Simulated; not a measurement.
## NiO2 under changes of volume

One of the cells (10.443 Å³/atom); the others are scaled copies at fixed shape and fractional positions:

```
CELL_PARAMETERS angstrom
2.79878 0.00000 0.00000
-1.39939 2.42382 0.00000
0.00000 0.00000 4.61827
ATOMIC_POSITIONS crystal
Ni 0.00000 0.00000 0.50000
O 0.33333 0.66667 0.29396
O 0.66667 0.33333 0.70604
```

The cell comes from a database or a generator and needn't be the stable form of this composition.

```yaml
Program: an electronic-structure code
Functional: r2SCAN
Potentials_or_basis: all-electron LAPW, scalar-relativistic
Cutoff: 440 eV (chosen from the basis error)
Basis_error_allowed: 0.002 eV/atom
k_mesh: 11 × 11 × 6
Occupations: fermi-dirac, width 0.05 eV
Spin: collinear spin, ferromagnetic start
Starting_moments: "[1.0, 0.0, 0.0] μB"
```

| volume (Å³/atom) | energy over the lowest point (meV/atom) | pressure (GPa) | gap on the mesh (eV) | largest force (eV/Å) |
| --- | --- | --- | --- | --- |
| 9.816 | 8.81 | 8.3 | 1.47 | 0.492 |
| 10.025 | 1.28 | 3.3 | 1.45 | 0.164 |
| 10.234 | 0.00 | -1.2 | 1.42 | 0.137 |
| 10.443 | 4.26 | -5.2 | 1.39 | 0.415 |
| 10.652 | 13.47 | -8.8 | 1.36 | 0.670 |
| 10.861 | 27.09 | -12.0 | 1.34 | 0.904 |
| 11.070 | ? | ? | ? | ? |

Problem. What does the run at 11.070 Å³/atom give?

Solution. Energy over the lowest point 44.64 meV/atom; pressure -14.9 GPa; gap on the mesh 1.32 eV; largest force 1.120 eV/Å.

Worked out: A Birch-Murnaghan fit of order 3 (a polynomial in V^(-2/3)) to the other rows has its minimum at 10.17 Å³/atom with B0 = V·E''(V) = 214 GPa and B' = 4.6 at fixed shape and positions, which overstates the stiffness. It gives 44.63 meV/atom at 11.070 Å³/atom, against the run's 44.64, and -dE/dV = -14.8 GPa, against -14.9. A straight line through the other rows of the gap, of slope -1.34 eV per unit of ln V, extrapolates to 1.31 eV, against the run's 1.32.

Energies are extrapolated to zero smearing.

Caveats: an odd mesh through Γ misses points on the zone boundary, where band edges often lie; the starting moments weren't kept; forces of over 1 eV/Å show positions far from the minimum, so gaps and moduli don't describe the material at rest (some runs).

Timing: 7 timed runs behind this (r2SCAN single point; inputs of 3 atoms) took 27 to 28 s of wall time each (median 27 s), on 4 threads of Arm Neoverse V2. Launch command: `dft run input.yaml --threads 4 --pin off --max-ram 12288MiB --backend cpu --events-out ev --progress --plain --runs-dir out`. The hosts were shared with other jobs. The program was a development build.
